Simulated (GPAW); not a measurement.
# TiPd (Pm-3m) in GPAW: equation of state

Aim: energy against volume of TiPd in PBE, for its equilibrium volume and stiffness.

Everything below comes from runs of GPAW 26.7.0. Logs are shortened: lines on timing, memory, paths and dates and some standing lists are left out, and cuts for length are marked. The log counts tension as positive stress, the text compression.

### 1 Starting point

Symmetry: Pm-3m, No. 221, cubic system. Conventional cell: a = 3.180 Å, b = 3.180 Å, c = 3.180 Å, α = 90.00°, β = 90.00°, γ = 90.00°. Around Pd (site symmetry m-3m) lie 8 Ti at 2.75 Å. Around Ti (site symmetry m-3m) lie 8 Pd at 2.75 Å.

### 2 Equation of state, PBE

Contents of run.py:

```python
from ase import Atoms
from ase.eos import EquationOfState
from ase.io import Trajectory
from ase.units import GPa
from gpaw import GPAW, PW

atoms = Atoms(['Pd', 'Ti'],
              cell=[[3.18, 0.0, 0.0],
                    [0.0, 3.18, 0.0],
                    [0.0, 0.0, 3.18]],
              scaled_positions=[[0.0, 0.0, 0.0],
                                [0.5, 0.5, 0.5]],
              pbc=True)

traj = Trajectory('eos.traj', 'w')
volumes, energies = [], []
for x in [0.94, 0.96, 0.98, 1.0, 1.02, 1.04, 1.06]:
    a = atoms.copy()
    a.set_cell(atoms.cell * x**(1 / 3), scale_atoms=True)
    calc = GPAW(mode=PW(600),
                xc='PBE',
                kpts={'size': (8, 8, 8), 'gamma': True},
                occupations={'name': 'fermi-dirac', 'width': 0.05},
                nbands=27,
                convergence={'density': 1e-05, 'energy': 1e-05},
                maxiter=150,
                txt=f'eos-{x:.2f}.txt')
    a.calc = calc
    energies.append(a.get_potential_energy(force_consistent=True))
    volumes.append(a.get_volume())
    p = -a.get_stress()[:3].mean() / GPa
    calc.write(f'eos-{x:.2f}.gpw')
    traj.write(a)
    print(f'{x:.2f} {volumes[-1]:10.4f} A^3 {energies[-1]:14.6f} eV {p:9.3f} GPa', flush=True)

v0, e0, B = EquationOfState(volumes, energies, eos='birchmurnaghan').fit()
print(f'V0 = {v0:.4f} A^3, E0 = {e0:.6f} eV, B0 = {B / GPa:.2f} GPa')
```

Potentials or basis: GPAW PAW data sets (gpaw-data 1.2.1), pw.

The run is started by

```sh
$ OMP_NUM_THREADS=1 python run.py
```

The log of the run:

```text
__  _  _
 | _ |_)|_||  |
 |__||  | ||/\| - 26.7.0

Input parameters:
  mode=PW(ecut=600.0),
  convergence={'density': 1e-05, 'energy': 1e-05},
  kpts=MonkhorstPack(size=(8, 8, 8), gamma=True),
  maxiter=150,
  nbands=27,
  occupations=Occupations(name='fermi-dirac', width=0.05),
  xc=XC(name='PBE')

Diagonalizing LCAO Hamiltonian
Converting LCAO to pw mode
   .-------.
  /|       |
 * |       |
 | |  Ti   |
 | .-------.
 |/       /
 Pd------*

Atoms  # Å, Bohr magnetons
|   | symbol |        x |        y |        z |    initial magnetic moments |
|---|--------|----------|----------|----------|-----------------------------|
| 0 |     Pd | 0.000000 | 0.000000 | 0.000000 | ( 0.0000,  0.0000,  0.0000) |
| 1 |     Ti | 1.557542 | 1.557542 | 1.557542 | ( 0.0000,  0.0000,  0.0000) |

Unit cell  # Å
| periodic |        x |        y |        z |  lengths |    angles |
|----------|----------|----------|----------|----------|-----------|
|      yes | 3.115084 | 0.000000 | 0.000000 | 3.115084 | 90.000000 |
|      yes | 0.000000 | 3.115084 | 0.000000 | 3.115084 | 90.000000 |
|      yes | 0.000000 | 0.000000 | 3.115084 | 3.115084 | 90.000000 |

Number of symmetries: 48
Symmetry operations  # r_c * U_cc + t_c -> r_c
|    | kind |            matrix            |
|----|------|------------------------------|
|  0 |  E   |  1, 0, 0,  0, 1, 0,  0, 0, 1 |
|  1 |  σ   |  1, 0, 0,  0, 1, 0,  0, 0,-1 |
|  2 |  σ   |  1, 0, 0,  0, 0, 1,  0, 1, 0 |
|  3 |  C4  |  1, 0, 0,  0, 0, 1,  0,-1, 0 |
|  4 |  C4  |  1, 0, 0,  0, 0,-1,  0, 1, 0 |
|  5 |  σ   |  1, 0, 0,  0, 0,-1,  0,-1, 0 |
|  6 |  σ   |  1, 0, 0,  0,-1, 0,  0, 0, 1 |
|  7 |  C2  |  1, 0, 0,  0,-1, 0,  0, 0,-1 |
|  8 |  σ   |  0, 1, 0,  1, 0, 0,  0, 0, 1 |
|  9 |  C2  |  0, 1, 0,  1, 0, 0,  0, 0,-1 |
| 10 |  C3  |  0, 1, 0,  0, 0, 1,  1, 0, 0 |
| 11 |  S6  |  0, 1, 0,  0, 0, 1, -1, 0, 0 |
| 12 |  S6  |  0, 1, 0,  0, 0,-1,  1, 0, 0 |
| 13 |  C3  |  0, 1, 0,  0, 0,-1, -1, 0, 0 |
| 14 |  C4  |  0, 1, 0, -1, 0, 0,  0, 0, 1 |
| 15 |  S4  |  0, 1, 0, -1, 0, 0,  0, 0,-1 |
| 16 |  C3  |  0, 0, 1,  1, 0, 0,  0, 1, 0 |
| 17 |  S6  |  0, 0, 1,  1, 0, 0,  0,-1, 0 |
| 18 |  σ   |  0, 0, 1,  0, 1, 0,  1, 0, 0 |
| 19 |  C4  |  0, 0, 1,  0, 1, 0, -1, 0, 0 |
| 20 |  C2  |  0, 0, 1,  0,-1, 0,  1, 0, 0 |
| 21 |  S4  |  0, 0, 1,  0,-1, 0, -1, 0, 0 |
| 22 |  S6  |  0, 0, 1, -1, 0, 0,  0, 1, 0 |
| 23 |  C3  |  0, 0, 1, -1, 0, 0,  0,-1, 0 |
| 24 |  S6  |  0, 0,-1,  1, 0, 0,  0, 1, 0 |
| 25 |  C3  |  0, 0,-1,  1, 0, 0,  0,-1, 0 |
| 26 |  C4  |  0, 0,-1,  0, 1, 0,  1, 0, 0 |
| 27 |  σ   |  0, 0,-1,  0, 1, 0, -1, 0, 0 |
| 28 |  S4  |  0, 0,-1,  0,-1, 0,  1, 0, 0 |
| 29 |  C2  |  0, 0,-1,  0,-1, 0, -1, 0, 0 |
| 30 |  C3  |  0, 0,-1, -1, 0, 0,  0, 1, 0 |
| 31 |  S6  |  0, 0,-1, -1, 0, 0,  0,-1, 0 |
| 32 |  C4  |  0,-1, 0,  1, 0, 0,  0, 0, 1 |
| 33 |  S4  |  0,-1, 0,  1, 0, 0,  0, 0,-1 |
| 34 |  S6  |  0,-1, 0,  0, 0, 1,  1, 0, 0 |
| 35 |  C3  |  0,-1, 0,  0, 0, 1, -1, 0, 0 |
| 36 |  C3  |  0,-1, 0,  0, 0,-1,  1, 0, 0 |
| 37 |  S6  |  0,-1, 0,  0, 0,-1, -1, 0, 0 |
| 38 |  σ   |  0,-1, 0, -1, 0, 0,  0, 0, 1 |
| 39 |  C2  |  0,-1, 0, -1, 0, 0,  0, 0,-1 |
| 40 |  σ   | -1, 0, 0,  0, 1, 0,  0, 0, 1 |
| 41 |  C2  | -1, 0, 0,  0, 1, 0,  0, 0,-1 |
| 42 |  C2  | -1, 0, 0,  0, 0, 1,  0, 1, 0 |
| 43 |  S4  | -1, 0, 0,  0, 0, 1,  0,-1, 0 |
[... 65 lines left out ...]
    projectors
    | kind |    occ | energy [eV] | rcut [Å] |
    |------|--------|-------------|----------|
    |   5s |  0.000 |      -3.315 |    1.228 |
    |   4p |  6.000 |     -51.209 |    1.360 |
    |   5p |  0.000 |      -0.314 |    1.360 |
    |   4d | 10.000 |      -4.047 |    1.228 |
    |    s |        |      23.896 |    1.228 |
    |    d |        |      23.165 |    1.228 |

    Using partial waves for Pd as LCAO basis

  Ti:
    name:    Titanium
    Z:       22.0
    valence: 12
    core:    10
    charge:  0.0  # [|e|]
    compensation charges:
      type: gauss
      rc: 0.38  # [Å]
      lmax: 2
    cutoffs:
      filter: 2.23  # [Å]
      core: 1.02  # [Å]
    projectors
    | kind |    occ | energy [eV] | rcut [Å] |
    |------|--------|-------------|----------|
    |   3s |  2.000 |     -62.623 |    1.270 |
    |   4s |  2.000 |      -4.466 |    1.270 |
    |   3p |  6.000 |     -38.862 |    1.058 |
    |   4p |  0.000 |      -1.466 |    1.058 |
    |   3d |  2.000 |      -4.258 |    1.058 |
    |    d |        |      22.953 |    1.058 |

    Using partial waves for Ti as LCAO basis

Reference energy: -160451.505000  # eV

eigensolver:
  PPCG
  Converge bands: occupied
  niter=2

density mixing:
  MSR1-Mixer
  Pratt-step length: 0.05
  Maximum mixing coefficient: 0.75
  Old densities: 10
  SVD Regularization: 0.005
  Good broyden scale: 1.0
  Trust region scale: 1.0
  Backstep threshold: 4.0
  History deletion threshold: 6.0
  Fourier metric: weight=20.0, sigma=0.015

occupation numbers:
  Fermi-Dirac:
    width: 0.0500  # eV

poisson solver:
  ecut: 4800.0  # eV

xc functional:
  name: PBE with 2 nearest neighbor stencil

convergence criteria:
- Maximum integral of absolute [dens]ity change: 1e-05 electrons / valence electron
- Maximum [total energy] change in last 3 cyles: 1e-05 eV / valence electron
- Maximum integral of absolute [eigenst]ate change: 4e-08 eV^2 / valence electron
maximum number of iterations: 150

SCF iterations
|iter     | |      energy | eigst |  dens |
|---------|-|-------------|-------|-------|
|iter:   1| |  -16.767785 | +0.14 |       |
|iter:   2| |  -13.006066 | -1.53 | -0.66 |
|iter:   3| |  -12.081736 | -1.98 | -1.03 |
|iter:   4| |  -11.506450 | -1.64 | -1.20 |
|iter:   5| |  -11.444225 | -2.65 | -1.68 |
|iter:   6| |  -11.412442 | -3.43 | -1.89 |
|iter:   7| |  -11.410308 | -3.39 | -2.24 |
|iter:   8| |  -11.406490 | -4.19 | -2.34 |
|iter:   9| |  -11.406296 | -5.19 | -2.88 |
|iter:  10| |  -11.406311c| -6.52 | -3.59 |
|iter:  11| |  -11.406323c| -7.44c| -4.08 |
|iter:  12| |  -11.406323c| -8.43c| -5.22c|

Converged in 12 steps
Energy contributions relative to reference atoms: (reference = -160451.505000)

Energy contributions:
  Kinetic:           5.959539
  Coulomb:         -10.682940
  Zero:             -0.048724
  External:          0.000000
  Xc:               -6.619801
  Entropy:          -0.028795
  Spinorbit:         0.000000
  ----------------------------
  Free energy:     -11.420720
  Extrapolated:    -11.406323

dipole moment: (-9.340858, -9.340858, -9.340858)  # |e|*Ang

Fermi level: 10.464
Eigenvalues  # (at kpt = [0.000, 0.000, 0.000])
| band index |      eig [eV] | occ [0-2] |
|------------|---------------|-----------|
|          0 |       -46.939 |     2.000 |
|        ... |               |           |
|          5 |       -23.101 |     2.000 |
|          6 |       -23.101 |     2.000 |
|          7 |         2.893 |     2.000 |
|          8 |         4.963 |     2.000 |
|          9 |         4.963 |     2.000 |
|         10 |         7.284 |     2.000 |
[... 8 lines left out ...]
|         19 |        18.867 |     0.000 |
|         20 |        18.867 |     0.000 |
|        ... |               |           |
|         26 |        28.593 |     0.000 |

No gap
No difference between direct/indirect transitions

Stress tensor  # eV/Ang^3
|         x |         y |         z |
|-----------|-----------|-----------|
| -0.063515 |  0.000000 |  0.000000 |
|  0.000000 | -0.063515 |  0.000000 |
|  0.000000 |  0.000000 | -0.063515 |

# Writing to eos-0.94.gpw (mode='')
```

eos-0.96.txt:

```text
SCF iterations
|iter     | |      energy | eigst |  dens |
|---------|-|-------------|-------|-------|
|iter:   1| |  -16.761945 | +0.14 |       |
|iter:   2| |  -12.998253 | -1.52 | -0.66 |
|iter:   3| |  -12.120826 | -2.00 | -1.04 |
|iter:   4| |  -11.542296 | -1.64 | -1.19 |
|iter:   5| |  -11.478331 | -2.60 | -1.66 |
[... 45 lines left out ...]
|         19 |        18.430 |     0.000 |
|         20 |        18.430 |     0.000 |
|        ... |               |           |
|         26 |        28.164 |     0.000 |

No gap
No difference between direct/indirect transitions

Stress tensor  # eV/Ang^3
|         x |         y |         z |
|-----------|-----------|-----------|
| -0.038594 |  0.000000 |  0.000000 |
|  0.000000 | -0.038594 |  0.000000 |
|  0.000000 |  0.000000 | -0.038594 |

# Writing to eos-0.96.gpw (mode='')
```

It took 75 s on 1 thread of AMD EPYC 9R45 (Zen 5), shared host; peak memory 0.25 GiB.

Results:

```
Equilibrium volume                      : 16.07 Å³/atom
Bulk modulus                            : 151 GPa
Pressure derivative of the bulk modulus : 4.5
```

Energy against volume, from the lowest point:
| volume (Å³/atom) | energy (meV/atom) |
| --- | --- |
| 15.114 | 30.29 |
| 15.436 | 12.89 |
| 15.757 | 3.00 |
| 16.079 | 0.00 |
| 16.400 | 3.03 |
| 16.722 | 11.48 |
| 17.043 | 24.85 |
